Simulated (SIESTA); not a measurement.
Crystal: TiSi.

```xyz
2
Lattice="3.7989 0.0000 0.0000 0.0000 1.8067 2.1395 0.0000 -1.8067 2.1395" Properties=species:S:1:pos:R:3 pbc="T T T"
Ti    0.0000    0.0000    0.1919
Si    1.8995    0.0000    2.3819
```

The cell comes from a database or a generator and needn't be the stable form of this composition.

Base run:

| Item | Value |
| --- | --- |
| Program | SIESTA 5.4.2 |
| Functional | PBEsol |
| Potentials or basis | PseudoDojo 0.4 standard (PBEsol files) |
| Basis | DZP (energy shift 0.003 Ry; two zetas on semicore shells) |
| Grid cutoff | 800 Ry |
| Energy shift | 0.003 Ry |
| k mesh | 7 × 10 × 10 |
| Occupations | fermi-dirac, width 0.05 eV |
| Spin | no spin polarisation |

Its results: band gap on the k mesh none (metal or under the smearing width); pressure -3.9 GPa; largest force 0.048 eV/Å.

Q: The run is repeated on the same cell with these changes: functional from PBEsol to LDA; potentials or basis from PseudoDojo 0.4 standard (PBEsol files) to PseudoDojo 0.4 standard (LDA files). What comes out?

A: Band gap on the k mesh none (metal or under the smearing width); pressure -7.5 GPa; largest force 0.038 eV/Å.

Caveats: the basis of atomic orbitals isn't converged, which shifts pressures, moduli and gaps; the basis holds too few empty states to meet the f-sum rule, so the spectrum is short of weight at high energy (some runs).

Run times: of two timed runs behind this (inputs of 2 atoms), the shorter needed 71 s of wall time and the longer 1.9 min, on one thread of AMD EPYC 9R45 (Zen 5) or Intel Xeon Platinum 8488C (Sapphire Rapids). Of these: LDA band structure, 71 s. Launch command: `siesta TiSi.fdf > TiSi.out 2>&1`. The hosts were shared, so the times are rough.
